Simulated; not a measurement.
## ZnS with fluorine replacing S — gradients around a point defect

Defect: fluorine replacing S, cell charge +1, 24 atoms; a supercell of ZnS (space group P6_3mc) built from a COD entry, with all atoms left at the host's positions.

```yaml
crystal:
  lattice:
    - [5.73405, 3.31056, 0.00000]
    - [-5.73405, 3.31056, 0.00000]
    - [0.00000, 0.00000, 12.52000]
  atoms:
    - { symbol: Zn, position: [0.00000, 0.00000, 0.00000] }
    - { symbol: Zn, position: [0.33333, 0.66667, 0.00000] }
    - { symbol: Zn, position: [0.66667, 0.33333, 0.00000] }
    - { symbol: Zn, position: [0.00000, 0.00000, 0.50000] }
    - { symbol: Zn, position: [0.33333, 0.66667, 0.50000] }
    - { symbol: Zn, position: [0.66667, 0.33333, 0.50000] }
    - { symbol: Zn, position: [0.33333, 0.33333, 0.25000] }
    - { symbol: Zn, position: [0.66667, 0.00000, 0.25000] }
    - { symbol: Zn, position: [0.00000, 0.66667, 0.25000] }
    - { symbol: Zn, position: [0.33333, 0.00000, 0.75000] }
    - { symbol: Zn, position: [0.66667, 0.66667, 0.75000] }
    - { symbol: Zn, position: [0.00000, 0.33333, 0.75000] }
    - { symbol: S, position: [0.00000, 0.00000, 0.18750] }
    - { symbol: S, position: [0.33333, 0.66667, 0.18750] }
    - { symbol: S, position: [0.66667, 0.33333, 0.18750] }
    - { symbol: S, position: [0.00000, 0.00000, 0.68750] }
    - { symbol: S, position: [0.33333, 0.66667, 0.68750] }
    - { symbol: S, position: [0.66667, 0.33333, 0.68750] }
    - { symbol: F, position: [0.33333, 0.33333, 0.43750] }
    - { symbol: S, position: [0.66667, 0.00000, 0.43750] }
    - { symbol: S, position: [0.00000, 0.66667, 0.43750] }
    - { symbol: S, position: [0.33333, 0.00000, 0.93750] }
    - { symbol: S, position: [0.66667, 0.66667, 0.93750] }
    - { symbol: S, position: [0.00000, 0.33333, 0.93750] }
```

Sites (sets of like atoms) are named by element and the number of their first atom in this list.

The defect sits at fractional position (0.3333, 0.3333, 0.4375).

Computed with an electronic-structure code: DFT, PBE, plane waves and PAW, scalar-relativistic, 420 eV cutoff, Γ-centred 3×3×2 k-points, Fermi–Dirac smearing 0.01 eV, cell charge +1.

V_zz is the principal component of the electric field gradient with the largest magnitude, η = (V_xx − V_yy)/V_zz and C_Q = eQV_zz/h.

Moments used: Q(67Zn) = 122.0 mb; Q(33S) = -69.40 mb. A dash for C_Q marks nuclei without such a moment.

The last gradient column comes from a run on the pure host: its own cell of 8 atoms at the same lattice, PBE, 10×10×3 k-points, atoms as given. Small differences can come from the two k-meshes.

**Question.** What gradients do the nuclei at and around the defect feel?

**Answer.** The run is not spin-polarised.

```tsv
site	atoms alike	distance (Å)	V_zz (10²¹ V/m²)	η	C_Q (MHz)	V_zz (η) in the pure host
F	1	0.00	-0.58	0.00	–	S 0.18 (0.00)
Zn4	3	2.34	8.12	0.11	24.0	0.18 (0.00)
Zn7	1	2.35	8.75	0.00	25.8	0.007 (0.00)
S20	2	3.82	-3.36	0.00	5.65	0.18 (0.00)
S13	3	3.83	1.97	0.08	-3.30	0.098 (0.00)
S16	3	3.83	2.86	0.02	-4.81	0.098 (0.00)
Zn8	2	4.49	0.84	0.00	2.48	0.007 (0.00)
Zn10	3	4.49	-0.50	0.96	-1.47	0.007 (0.00)
Zn1	3	5.91	1.08	0.09	3.20	0.18 (0.00)
S22	3	6.64	1.10	0.20	-1.84	0.18 (0.00)
```

Against the pure host, among the host's own atoms, the gradient tensor moves most on Zn7 at 2.35 Å, by 8.74 along its most changed direction (V_zz from 0.007 to 8.75); on S22, the farthest listed (6.64 Å), it moves by 0.92. On Zn4 and S13 the largest value lies along another axis than in the host, so the two V_zz can't be compared directly. On S20 the defect's part outweighs the host's, and V_zz turns sign along the same axis.

The impurity has 4 Zn at 2.34–2.35 Å.

The defect repeats with the cell of 24 atoms, so it feels its images. S20, Zn8 and S22 lie about as near to a second image as to the first, so V_zz and η there (zeros too) aren't those beside a lone defect. A uniform background compensates the cell's charge. The neighbours have not yet relaxed around the defect (largest force 0.54 eV/Å), and relaxing can change the values around it severalfold. Where η is near 1 the sign of V_zz means little.

Run times: of two timed runs behind this (inputs of 8 to 24 atoms), the shorter took 47 s of wall time and the longer 55 s, on one thread of Arm Neoverse N1 or Arm Neoverse V2. Launch command: `dft run input.yaml --threads 1 --pin off --max-ram 3072MiB --backend cpu --events-out ev --progress --plain --runs-dir out`. The machines were shared with other jobs. The program was a development build.
